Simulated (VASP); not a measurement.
Write the native input for VASP 6.6.1 that does the following.

```
Task                   : single point
Functional             : PBE
Potentials or basis    : VASP PAW PBE potentials, release 64 (Hf_pv, Se, S)
Cutoff                 : 520 eV
k mesh                 : 6 × 6 × 4
Occupations            : gaussian, width 0.1 eV
Spin                   : no spin polarisation
Dipole correction      : no
Further INCAR settings : ALGO = Normal; EDIFF = 1e-06; NBANDS = 18
```

The structure of HfSeS lies in POSCAR:

```
HfSeS
1.0
    3.7168412327      0.0000000000      0.0000000000
   -1.8584206163      3.2188789294      0.0000000000
    0.0000000000      0.0000000000      6.8862050035
Hf Se S
1 1 1
Direct
    0.3333333333      0.6666666667      0.0113622864
    0.0000000000      0.0000000000      0.7756755157
    0.6666666667      0.3333333333      0.2129631979
```

The cell comes from a database or a generator and needn't be the stable form of this composition.

The cell isn't the ideal one: Te -> Se on all its sites, cell and atoms relaxed.

These files were run (other wordings do the same):

INCAR

```
PREC     = Accurate       # precision mode
ENCUT    = 520            # plane-wave cutoff, eV
EDIFF    = 1E-6           # SCF threshold, eV
ISMEAR   = 0              # smearing method
SIGMA    = 0.1            # smearing width, eV
LREAL    = F              # projectors in reciprocal space
LASPH    = T              # aspherical terms in the spheres
NELM     = 100            # most SCF steps
ALGO     = Normal         # electronic algorithm
ISIF     = 2              # what is computed and relaxed
LWAVE    = F              # write WAVECAR
LCHARG   = F              # write CHGCAR
GGA      = PE             # functional
NBANDS   = 18             # bands
```

KPOINTS

```
regular mesh
0
Gamma
  6 6 4
```

Potentials or basis: VASP PAW PBE potentials, release 64 (Hf_pv, Se, S).

The run is started by

```console
$ cat potpaw_PBE.64/Hf_pv/POTCAR potpaw_PBE.64/Se/POTCAR potpaw_PBE.64/S/POTCAR > POTCAR
$ mpirun -np 1 vasp_std > vasp.out
```

Results of the run:

The pressure is -0.4 GPa, the largest force is 0.063 eV/Å and the band gap on the k mesh is 0.80 eV, indirect (least direct gap 1.62 eV).

Caveat: spin-orbit coupling is left out, which moves the levels of the heavy elements; this functional lacks dispersion, which binds the layers, so the pressure and a relaxed spacing across them are unreliable.

It took 30 s on 1 thread of Intel(R) Xeon(R) Platinum 8375C CPU @ 2.90GHz (Ice Lake), on a shared host, peak memory 0.21 GiB.
